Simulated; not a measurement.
## How much do the gradients of WO2 depend on the method?

Cell: a measured structure from the Crystallography Open Database (COD), its atoms then relaxed with PBE in this cell.

Space group P2_1/c (No. 14); a = 5.5635, b = 4.8986, c = 5.6644 Å, β = 120.44°.

```
site  Wyckoff  site symmetry       x       y       z
   W       4e              1  0.7696  0.0066  0.7840
  O5       4e              1  0.8865  0.7800  0.1216
  O9       4e              1  0.6094  0.3017  0.9069
```

One atom of each set is listed.

First run. The numbers come from a DFT calculation (PBE, plane waves and PAW, scalar-relativistic, collinear spin, 420 eV cutoff, Γ-centred 8×8×8 k-points, Fermi–Dirac smearing 0.05 eV). Start moments as typed (μB): 2 on each W, none on the rest.

| site | V_zz (10²¹ V/m²) | η |
| --- | --- | --- |
| W | -7.93 | 0.71 |
| O5 | 3.33 | 0.59 |
| O9 | -2.83 | 0.71 |

Second run. The same atoms and settings, except that spin–orbit coupling is included (fully relativistic PAW files).

Task: Given the first result, estimate the second.

Result: 

```csv
site,V_zz,η,change of V_zz
W,-8.56,0.75,-0.63
O5,3.41,0.59,+0.08
O9,-2.94,0.71,-0.11
```

The largest change of V_zz is on W, from -7.93 to -8.56. In per cent, |V_zz| changes by +8 on W, +3 to +4 on O (all sites that start above 2).

At this cell the PBE pressure is 6 GPa, so with PBE the cell would grow if it were relaxed. The run finds no gap above 0.1 eV (a metal, or nearly one), so the gradients can move by 10 % or more with the k-mesh.
For the first run: The start moments die out, and the run ends without spin.

Cost: of two timed runs behind this (inputs of 12 atoms), the shorter took 4.1 min of wall time and the longer 8.6 min, on 4 threads of Arm Neoverse V2 or Intel Xeon Platinum 8259CL (Skylake/Cascade Lake). Launch command: `dft run input.yaml --threads 4 --pin off --max-ram 8192MiB --backend cpu --events-out ev --progress --plain --runs-dir out`. The hosts were shared with other jobs. The program was a development build.
